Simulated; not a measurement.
# Magnetovolume behaviour of GdSe (Fm-3m)

The reference geometry is a structure as deposited in COD; nothing is relaxed.

Functional, mesh and filling: PBE, 10×10×10 k mesh, Fermi–Dirac smearing of 0.03 eV. PAW means the program on its default frozen-core files; LAPW is all-electron LAPW. Site moments are integrated in spheres about the atoms, whose radii differ between the methods.

The first input and its command:

```yaml
crystal:
  lattice:
    - [0.0, 2.8855, 2.8855]
    - [2.8855, 0.0, 2.8855]
    - [2.8855, 2.8855, 0.0]
  atoms:
    - { symbol: Gd, position: [0.0, 0.0, 0.0], spin: 7.0 }
    - { symbol: Se, position: [0.5, 0.5, 0.5] }
magnetization:
  spin_polarized: true
kpoints:
  mp_grid: { grid: [10, 10, 10] }
scf:
  occupations: { method: fermi_dirac, width: 0.03 }
hamiltonian:
  xc: pbe
  pseudopotentials: { kind: paw }
output:
  forces: true
  stress: true
  eigenvalues: true
  populations: true
```

Command: `dft run input.yaml --threads 1 --pin off --max-ram 3072MiB --backend cpu --events-out ev --progress --plain --runs-dir out`

The input for «volume scaled by 1.04» by LAPW differs from it in these lines, output keys apart:

```diff
-    - [0.0, 2.8855, 2.8855]
-    - [2.8855, 0.0, 2.8855]
-    - [2.8855, 2.8855, 0.0]
+    - [0.0, 2.9234714597, 2.9234714597]
+    - [2.9234714597, 0.0, 2.9234714597]
+    - [2.9234714597, 2.9234714597, 0.0]
-  pseudopotentials: { kind: paw }
+  pseudopotentials: { kind: all_electron, lapw: { basis_error: 0.001 } }
```

The cell shown is scaled evenly to other volumes, and every spin-polarised run starts from the same moments.

The search for lower states is left at its default.

```csv
V/V₀,Å³/atom,M PAW (μB/cell),M LAPW (μB/cell),"largest site moment, PAW (μB)",P PAW (GPa),P LAPW (GPa),"F − F(unpolarised), PAW (meV/atom)"
0.66,15.86,6.75,6.75,6.66,86.3,86.4,?
0.74,17.78,6.77,–,6.72,?,–,-3380
0.8,19.22,6.76,6.76,6.73,33.2,33.2,-3456
0.86,20.66,6.76,–,6.74,20.6,–,-3505
0.92,22.10,6.75,6.75,6.75,11.6,11.6,?
0.96,23.06,6.75,6.75,6.75,7.0,7.0,-3545
1,24.02,6.75,6.75,6.75,3.3,3.3,-3550
1.04,24.99,6.75,6.74,6.75,0.3,0.3,-3551
1.1,26.43,6.74,–,6.74,-3.1,–,-3545
1.25,30.03,6.76,–,6.73,-8.0,–,-3509
```

Problem. Fill in "F − F(unpolarised), PAW (meV/atom)" for the row "0.92".

Solution. -3534.

Problem. Fill in "P PAW (GPa)" for the row "0.74".

Solution. 50.9.

Problem. Give the missing entry: row "0.66", column "F − F(unpolarised), PAW (meV/atom)".

Solution. -3220.

The moments survive down to the smallest volume, V/V₀ = 0.66 at 86 GPa, where the largest is 6.66 μB.

Problem. Fit a third-order Birch–Murnaghan equation to the PAW pressures of the magnetic runs between 0.85 and 1.11 V₀. What are the zero-pressure volume and bulk modulus?

Solution. V = 25.10 Å³/atom (1.045 V₀), B = 68 GPa, B′ = 4.5, with a worst miss of 0.01 GPa. Cell shape and inner coordinates are held, so these aren't the relaxed crystal's values unless symmetry fixes them.

Without U a semilocal functional puts the f levels too near the Fermi level, which can change moments and the order of magnetic states; site and cell moments are spin moments.  Spin–orbit coupling is left out although heavy atoms are present. With open f shells a run can end in a state that isn't the lowest. None of this fixes the real material's magnetic order: only patterns that fit the cell were computed, at zero temperature, with a functional that can overstate moments.

Cost: 26 timed runs behind this (inputs of 2 atoms) took 1.2 to 29 s of wall time each (median 5.5 s), on one thread of Intel Xeon 6975P-C (Granite Rapids). The hosts were shared, so the times are rough. The program was a development build.
